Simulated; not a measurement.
TaTl6VS8 — 33S nuclear quadrupole resonance

Cell: a computed structure from the Materials Project (it need not be an observed phase), taken as it stands.

Space group P-43m (No. 215); a = 7.7564 Å.

```
site  Wyckoff  site symmetry       x       y       z
  Ta       1a           -43m  0.0000  0.0000  0.0000
   V       1b           -43m  0.5000  0.5000  0.5000
 Tl3       3d          -42.m  0.0000  0.0000  0.5000
 Tl4       3c          -42.m  0.5000  0.5000  0.0000
  S9       4e            .3m  0.3384  0.3384  0.6616
 S10       4e            .3m  0.8298  0.8298  0.1702
```

One atom of each set is listed.

Computed with an electronic-structure code: DFT, PBE, plane waves and PAW, scalar-relativistic, 420 eV cutoff, Γ-centred 4×4×4 k-points, Fermi–Dirac smearing 0.02 eV.

33S: I = 3/2, Q = -69.40 mb (year-2017 value). Static lattice, zero field.

Task: At which frequencies do the 33S NQR lines lie?

Result: For I = 3/2 there is one line, ν = (|C_Q|/2)(1 + η²/3)^½.

| site | atoms | V_zz (10²¹ V/m²) | C_Q (MHz) | η | line frequencies (MHz) |
| --- | --- | --- | --- | --- | --- |
| S9 | 4 | -1.79 | 3.00 | 0.00 | 1.50 |
| S10 | 4 | -2.76 | 4.64 | 0.00 | 2.32 |

An axis of threefold or higher order runs through S9 and S10, so V_zz lies along it and η is zero.

Without spin–orbit coupling the gradients at and beside Ta can be off by some per cent, at some sites by more.

Hardware: 1 thread of Intel Xeon Platinum 8488C (Sapphire Rapids) (x86_64; 16 cores open to the job, memory cap 2.5 GiB, no GPU), a shared host with a load of 0.6 a core. Wall time 35 s, CPU time 35 s, peak memory 0.94 GiB.
